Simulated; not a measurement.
**Ta2O5 — ¹⁸¹Ta nuclear quadrupole resonance**

Cell: a Materials Project structure (computed, not necessarily an observed phase).

```cif
data_Ta2O5
_symmetry_space_group_name_H-M 'Cm'
_symmetry_Int_Tables_number 8
_cell_length_a 12.6606
_cell_length_b 6.9987
_cell_length_c 7.1618
_cell_angle_alpha 90.000
_cell_angle_beta 121.887
_cell_angle_gamma 90.000
loop_
_atom_site_label
_atom_site_type_symbol
_atom_site_symmetry_multiplicity
_atom_site_Wyckoff_symbol
_atom_site_fract_x
_atom_site_fract_y
_atom_site_fract_z
Ta1 Ta 4 b 0.5142 0.7361 0.9848
Ta2 Ta 2 a 0.7882 0.0000 0.0252
Ta4 Ta 2 a 0.7406 0.0000 0.4723
Ta5 Ta 2 a 0.3082 0.0000 0.5718
Ta6 Ta 2 a 0.2440 0.0000 0.9785
O7 O 2 a 0.9620 0.0000 0.0796
O8 O 2 a 0.8324 0.0000 0.3215
O9 O 4 b 0.3627 0.7309 0.6499
O10 O 4 b 0.6634 0.7917 0.9648
O11 O 4 b 0.3644 0.7993 0.0305
O12 O 2 a 0.7143 0.0000 0.7063
O13 O 4 b 0.6236 0.8049 0.2885
O14 O 2 a 0.4722 0.0000 0.8634
O15 O 2 a 0.2792 0.0000 0.2851
O20 O 2 a 0.1931 0.0000 0.6584
O21 O 2 a 0.0594 0.0000 0.8802
```

One atom of each set is listed; the run and its k-mesh use a cell of 21 atoms with edges of 7.23, 7.23, 7.16 Å.

Method: Kohn–Sham DFT, PBE, plane waves and PAW (field gradients read without the response of the frozen cores, which leaves them typically 4 to 6 % off), with spin–orbit coupling, 420 eV cutoff, Γ-centred 4×4×4 k-points, Fermi–Dirac smearing 0.02 eV.

¹⁸¹Ta: I = 7/2, Q = 3170 mb (year-2017 value). Static lattice, zero field.

(1) At which frequencies do the ¹⁸¹Ta NQR lines lie?

## Answers

(1) For I = 7/2 and η = 0 the lines are |C_Q|/14 times 1, 2 and 3; η shifts the lowest up most. At large η the states mix, and weaker lines appear at sums of the main ones; lines under 5 % of the strongest are left out.

```
site  atoms  V_zz (10²¹ V/m²)  C_Q (MHz)     η      line frequencies (MHz)
 Ta1      2             13.04       1000  0.81         130.4, 164.0, 199.2
 Ta2      1             -41.6      -3191  0.73  414.3, 486.8, 644.6, 901.0
 Ta4      1             -34.2      -2623  0.27         230.7, 362.3, 557.9
 Ta5      1              38.1       2923  0.71  379.4, 437.9, 592.4, 817.3
 Ta6      1            -17.15      -1315  0.57  169.4, 171.9, 272.0, 341.3
```

Time and hardware: the run behind this (21 atoms in its input) took 12 min of wall time on one thread of Intel Xeon Platinum 8259CL (Skylake/Cascade Lake), with a peak memory of 2.7 GiB. Launch command: `dft run input.yaml --threads 1 --pin off --max-ram 3072MiB --backend cpu --events-out ev --progress --plain --runs-dir out`. The host was shared with other jobs. The program was a development build.
